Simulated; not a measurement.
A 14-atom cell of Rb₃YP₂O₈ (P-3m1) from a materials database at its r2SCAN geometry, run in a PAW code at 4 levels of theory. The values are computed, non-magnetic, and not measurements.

The PBE+SOC input:
```yaml
crystal:
  lattice:
    - [5.7006513109, 0.0, 0.0]
    - [-2.8503256555, 4.9369088534, 0.0]
    - [0.0, 0.0, 8.0869160039]
  atoms:
    - { symbol: Rb, position: [0.3333333333, 0.6666666667, 0.7504823589] }
    - { symbol: Rb, position: [0.6666666667, 0.3333333333, 0.2495176411] }
    - { symbol: Rb, position: [0.0, 0.0, 0.0] }
    - { symbol: "Y", position: [0.0, 0.0, 0.5] }
    - { symbol: P, position: [0.3333333333, 0.6666666667, 0.2734446638] }
    - { symbol: P, position: [0.6666666667, 0.3333333333, 0.7265553362] }
    - { symbol: O, position: [0.3333333333, 0.6666666667, 0.0862584569] }
    - { symbol: O, position: [0.6666666667, 0.3333333333, 0.9137415431] }
    - { symbol: O, position: [0.1857018382, 0.8142981618, 0.3400075869] }
    - { symbol: O, position: [0.8142981618, 0.1857018382, 0.6599924131] }
    - { symbol: O, position: [0.1857018382, 0.3714036765, 0.3400075869] }
    - { symbol: O, position: [0.8142981618, 0.6285963235, 0.6599924131] }
    - { symbol: O, position: [0.6285963235, 0.8142981618, 0.3400075869] }
    - { symbol: O, position: [0.3714036765, 0.1857018382, 0.6599924131] }
kpoints:
  mp_grid: { grid: [6, 6, 4] }
  band_path:
    path:
      - [0.0, 0.0, 0.0]
      - [0.5, 0.0, 0.0]
      - [0.3333333333, 0.3333333333, 0.0]
      - [0.0, 0.0, 0.5]
      - [0.5, 0.0, 0.5]
      - [0.3333333333, 0.3333333333, 0.5]
    npoints: 1
hamiltonian:
  xc: pbe
scf:
  occupations: { method: fixed }
  n_extra_bands: 14
magnetization:
  noncollinear: true
  spin_orbit: true
output:
  forces: true
  stress: true
  eigenvalues: true
```

Main results, then, where recorded, the levels near the gap in eV from the Fermi energy (columns number the bands from 0), one row a point of the path (Γ, M, K, A, L, H):
```
Crystal: 14 atoms, lattice volume = 227.595 Å³
Symmetry: 12 space group operations + 12 with time reversal
Magnetic group: BNS 164.86 (UNI 1316)
```
```
Basis set: ecut = 420 eV, 4503 PW (Γ)
Bands: 110, of which v1, the nominal top of the filled ones, is band 96 counted from 1 (95 counted from 0)
k-points: 24 of 144
Free energy (F): -19719.786512 eV
Fermi energy:    5.079746 eV
--- Forces (eV/Å), atoms counted from 1 ---
  atom   1  Rb      0.00000      0.00000      0.01810
  atom   2  Rb      0.00000      0.00000    -0.01810
  atom   3  Rb      0.00000      0.00000      0.00000
  atom   4  Y       0.00000      0.00000      0.00000
  atom   5  P       0.00000      0.00000      0.01588
  atom   6  P       0.00000      0.00000    -0.01588
  atom   7  O       0.00000      0.00000    -0.65990
  atom   8  O       0.00000      0.00000      0.65990
  atom   9  O     -0.46398      0.26788      0.18945
  atom  10  O       0.46398    -0.26788    -0.18945
  atom  11  O       0.00000    -0.53575      0.18945
  atom  12  O       0.00000      0.53575    -0.18945
  atom  13  O       0.46398      0.26788      0.18945
  atom  14  O     -0.46398    -0.26788    -0.18945
--- Stress (GPa, compression-positive) ---
        3.452720       0.000000       0.000000
        0.000000       3.452720       0.000000
        0.000000       0.000000       3.517598
  P = ⅓ Tr σ = 3.4743 GPa (34.743 kbar)
```
```tsv
band_88	band_89	band_90	band_91	band_92	band_93	band_94	band_95	band_96	band_97	band_98	band_99	band_100	band_101
-0.244	-0.244	-0.231	-0.231	-0.174	-0.174	-0.149	-0.149	4.864	4.864	5.309	5.309	5.674	5.674
-0.680	-0.680	-0.337	-0.337	-0.147	-0.147	-0.057	-0.057	5.680	5.680	6.091	6.091	6.344	6.344
-0.742	-0.742	-0.251	-0.251	-0.241	-0.241	-0.050	-0.050	6.060	6.060	6.096	6.096	6.177	6.177
-0.433	-0.433	-0.360	-0.360	-0.017	-0.017	0.000	0.000	5.498	5.498	5.642	5.642	5.666	5.666
-0.520	-0.520	-0.308	-0.308	-0.246	-0.246	-0.103	-0.103	5.767	5.767	6.292	6.292	6.414	6.414
-0.393	-0.393	-0.375	-0.375	-0.260	-0.260	-0.248	-0.248	6.147	6.147	6.183	6.183	6.339	6.339
```

PBE+SOC gives an indirect gap of 4.86 eV, from A to Γ; the least direct gap is 5.01 eV at Γ.

r2SCAN. Against the first input these blocks differ (the band path and keys that only write files left aside):
```yaml
hamiltonian:
  xc: r2scan
scf:
  occupations: { method: fixed }
  n_extra_bands: 7
```
(magnetization left out)

```
Basis set: ecut = 500 eV, 5789 PW (Γ)
Bands: 55, of which v1, the nominal top of the filled ones, is band 48 counted from 1 (47 counted from 0)
k-points: 24 of 144
Free energy (F): -19779.057341 eV
Fermi energy:    4.656974 eV
--- Forces (eV/Å), atoms counted from 1 ---
  atom   1  Rb      0.00000      0.00000    -0.00032
  atom   2  Rb      0.00000      0.00000      0.00032
  atom   3  Rb      0.00000      0.00000      0.00000
  atom   4  Y       0.00000      0.00000      0.00000
  atom   5  P       0.00000      0.00000    -0.00344
  atom   6  P       0.00000      0.00000      0.00344
  atom   7  O       0.00000      0.00000      0.00185
  atom   8  O       0.00000      0.00000    -0.00185
  atom   9  O     -0.00227      0.00131      0.00052
  atom  10  O       0.00227    -0.00131    -0.00052
  atom  11  O       0.00000    -0.00263      0.00052
  atom  12  O       0.00000      0.00263    -0.00052
  atom  13  O       0.00227      0.00131      0.00052
  atom  14  O     -0.00227    -0.00131    -0.00052
--- Stress (GPa, compression-positive) ---
        0.021527       0.000000       0.000000
        0.000000       0.021527       0.000000
        0.000000       0.000000       0.002527
  P = ⅓ Tr σ = 0.0152 GPa (0.152 kbar)
```
```tsv
band_44	band_45	band_46	band_47	band_48	band_49	band_50
-0.232	-0.232	-0.155	-0.155	5.551	5.953	6.316
-0.667	-0.338	-0.141	-0.049	6.322	6.732	6.968
-0.733	-0.241	-0.241	-0.042	6.713	6.713	6.804
-0.441	-0.367	0.000	0.000	6.155	6.284	6.284
-0.506	-0.302	-0.244	-0.097	6.408	6.929	7.037
-0.386	-0.364	-0.248	-0.248	6.799	6.799	6.964
```

The r2SCAN gap is indirect, 5.55 eV (A to Γ), below the direct gap of 5.71 eV at Γ. The mean stress is close to zero (0.02 GPa).

**Question.** Another run on the same cell gave
```
Basis set: ecut = 420 eV, 4503 PW (Γ)
Bands: 55, of which v1, the nominal top of the filled ones, is band 48 counted from 1 (47 counted from 0)
k-points: 14 of 72
hybrid outer 1: dexx = +3.891e-2 eV, tail = 5.04e-5 eV
hybrid outer 2: dexx = +8.843e-7 eV, tail = 1.90e-8 eV, Δε = 1.99e-3 eV, ΔF = 7.87e-3 eV/Å
Free energy (F): -19727.608908 eV
Fermi energy:    3.861413 eV
--- Forces (eV/Å), atoms counted from 1 ---
  atom   1  Rb      0.00000      0.00000      0.02863
  atom   2  Rb      0.00000      0.00000    -0.02863
  atom   3  Rb      0.00000      0.00000      0.00000
  atom   4  Y       0.00000      0.00000      0.00000
  atom   5  P       0.00000      0.00000    -0.02181
  atom   6  P       0.00000      0.00000      0.02181
  atom   7  O       0.00000      0.00000      0.24535
  atom   8  O       0.00000      0.00000    -0.24535
  atom   9  O       0.10855    -0.06267    -0.04435
  atom  10  O     -0.10855      0.06267      0.04435
  atom  11  O       0.00000      0.12534    -0.04435
  atom  12  O       0.00000    -0.12534      0.04435
  atom  13  O     -0.10855    -0.06267    -0.04435
  atom  14  O       0.10855      0.06267      0.04435
--- Stress (GPa, compression-positive) ---
       -0.016252       0.000000       0.000000
        0.000000      -0.016252       0.000000
        0.000000       0.000000      -0.075853
  P = ⅓ Tr σ = -0.0361 GPa (-0.361 kbar)
```
```tsv
band_44	band_45	band_46	band_47	band_48	band_49	band_50
-0.239	-0.239	-0.164	-0.164	6.526	7.087	7.494
-0.689	-0.353	-0.146	-0.051	7.496	7.895	8.186
-0.758	-0.252	-0.252	-0.043	7.906	7.906	7.997
-0.457	-0.384	0.000	0.000	7.318	7.365	7.456
-0.522	-0.312	-0.253	-0.102	7.598	8.157	8.270
-0.398	-0.377	-0.258	-0.258	8.009	8.009	8.202
```
Which level of theory and mesh gave it?

**Answer.** It is HSE06, judged by the exchange loop and the size of the gap (a near hybrid could fit too), on 6×6×2; the blocks that differ from the first input, but for the band path:
```yaml
kpoints:
  mp_grid: { grid: [6, 6, 2] }
hamiltonian:
  xc: hse06
scf:
  occupations: { method: fixed }
  n_extra_bands: 7
```
(magnetization left out)
The HSE06 gap is indirect, 6.53 eV (A to Γ), below the direct gap of 6.69 eV at Γ. The mean stress, 0.0 GPa, is small, and the program warns that its thresholds are loose for a hybrid's stress.

**Question.** In the first input these blocks are replaced (the band path and keys that only write files left aside):
```yaml
kpoints:
  mp_grid: { grid: [6, 6, 2] }
hamiltonian:
  xc: pbe0
scf:
  occupations: { method: fixed }
  n_extra_bands: 7
```
(magnetization left out)
What comes out?

**Answer.**
```
Basis set: ecut = 420 eV, 4503 PW (Γ)
Bands: 55, of which v1, the nominal top of the filled ones, is band 48 counted from 1 (47 counted from 0)
k-points: 14 of 72
Exchange kernel: α = 0.2500, full range, Wigner–Seitz truncation, v(0) = 21202.7590 eV·Å³, q-mesh 6×6×2
hybrid outer 1: dexx = +5.024e-2 eV, tail = 6.72e-5 eV
hybrid outer 2: dexx = +2.469e-6 eV, tail = 2.61e-8 eV, Δε = 1.77e-3 eV, ΔF = 8.50e-3 eV/Å
Free energy (F): -19727.984533 eV
Fermi energy:    3.455537 eV
--- Forces (eV/Å), atoms counted from 1 ---
  atom   1  Rb      0.00000      0.00000      0.02799
  atom   2  Rb      0.00000      0.00000    -0.02799
  atom   3  Rb      0.00000      0.00000      0.00000
  atom   4  Y       0.00000      0.00000      0.00000
  atom   5  P       0.00000      0.00000    -0.02767
  atom   6  P       0.00000      0.00000      0.02767
  atom   7  O       0.00000      0.00000      0.25131
  atom   8  O       0.00000      0.00000    -0.25131
  atom   9  O       0.11258    -0.06500    -0.04556
  atom  10  O     -0.11258      0.06500      0.04556
  atom  11  O       0.00000      0.13000    -0.04556
  atom  12  O       0.00000    -0.13000      0.04556
  atom  13  O     -0.11258    -0.06500    -0.04556
  atom  14  O       0.11258      0.06500      0.04556
--- Stress (GPa, compression-positive) ---
       -0.096327       0.000000       0.000000
        0.000000      -0.096327       0.000000
        0.000000       0.000000      -0.155776
  P = ⅓ Tr σ = -0.1161 GPa (-1.161 kbar)
```
```tsv
band_44	band_45	band_46	band_47	band_48	band_49	band_50
-0.242	-0.242	-0.165	-0.165	7.276	7.859	8.272
-0.698	-0.356	-0.147	-0.052	8.273	8.675	8.970
-0.767	-0.254	-0.254	-0.043	8.687	8.687	8.781
-0.462	-0.383	0.000	0.000	8.093	8.125	8.233
-0.527	-0.315	-0.256	-0.103	8.377	8.943	9.056
-0.403	-0.381	-0.260	-0.260	8.792	8.792	8.989
```
With PBE0 the valence top lies at A and the conduction bottom at Γ, 7.28 eV higher; the smallest vertical gap, at Γ, is 7.44 eV. The mean stress, -0.1 GPa, is small, and the program warns that its thresholds are loose for a hybrid's stress.

The hybrids run on coarser meshes, which limits their stresses and small splittings of levels.

Totals of different functionals, or with and without spin-orbit coupling, can't be compared.

Only the levels marked +SOC include spin-orbit coupling.

The meshes of the hybrids are coarse, so their gaps aren't converged to the digits shown.

Timing: 7 timed runs behind this (inputs of 14 atoms) took 4.8 to 79 s of wall time each (median 10 s), on one NVIDIA H100 GPU, with 2 threads of AMD EPYC 7R13 (Zen 3). Of these: r2SCAN single point, 4.8 s; PBE band structure, 5.8 s; r2SCAN relaxation, 10 s; PBE relaxation, 14 s; HSE06 single point, 77 s; PBE0 single point, 79 s. Each time covers all that its run computed. The hosts were shared, and the program was a development build.
